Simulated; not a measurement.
# Ge under changes of volume

One of the cells (18.253 Å³/atom); the others are scaled copies at fixed shape and fractional positions:

```
CELL_PARAMETERS angstrom
1.48805 -2.59469 0.00000
1.48805 2.59469 0.00000
0.00000 0.00000 4.72760
ATOMIC_POSITIONS crystal
Ge 0.33345 0.66655 0.25000
Ge 0.66655 0.33345 0.75000
```

This isn't the form of Ge at room conditions, which is diamond.

* Program: an electronic-structure code
* Functional: r2SCAN
* Potentials or basis: all-electron LAPW, scalar-relativistic
* Cutoff: 199 eV (chosen from the basis error)
* Basis error allowed: 0.001 eV/atom
* k mesh: 10 × 10 × 6
* Occupations: fermi-dirac, width 0.05 eV
* Spin: no spin polarisation

```csv
volume (Å³/atom),energy over the lowest point (meV/atom),pressure (GPa),largest force (eV/Å)
17.158,36.02,7.7,0.001
17.523,20.77,5.6,0.000
17.888,9.94,3.8,0.001
18.253,?,?,?
18.618,0.00,0.6,0.003
18.984,0.20,-0.8,0.003
19.349,3.42,-2.1,0.003
```

Task: What does the run at 18.253 Å³/atom give?

Result: Energy over the lowest point 3.13 meV/atom; pressure 2.1 GPa; largest force 0.002 eV/Å.

Worked out: A Birch-Murnaghan fit of order 3 (a polynomial in V^(-2/3)) to the other rows has its minimum at 18.78 Å³/atom with B0 = V·E''(V) = 72 GPa and B' = 3.8 at fixed shape and positions, which overstates the stiffness. It gives 3.14 meV/atom at 18.253 Å³/atom, against the run's 3.13, and -dE/dV = 2.2 GPa, against 2.1.

Energies are extrapolated to zero smearing.

Time and hardware: 7 timed runs behind this (r2SCAN single point; inputs of 2 atoms) took 18 to 23 s of wall time each (median 20 s), on one thread of AMD EPYC 7R43 (Zen 3). Launch command: `dft run input.yaml --threads 1 --pin off --max-ram 3072MiB --backend cpu --events-out ev --progress --plain --runs-dir out`. The hosts were shared, and the program was a development build.
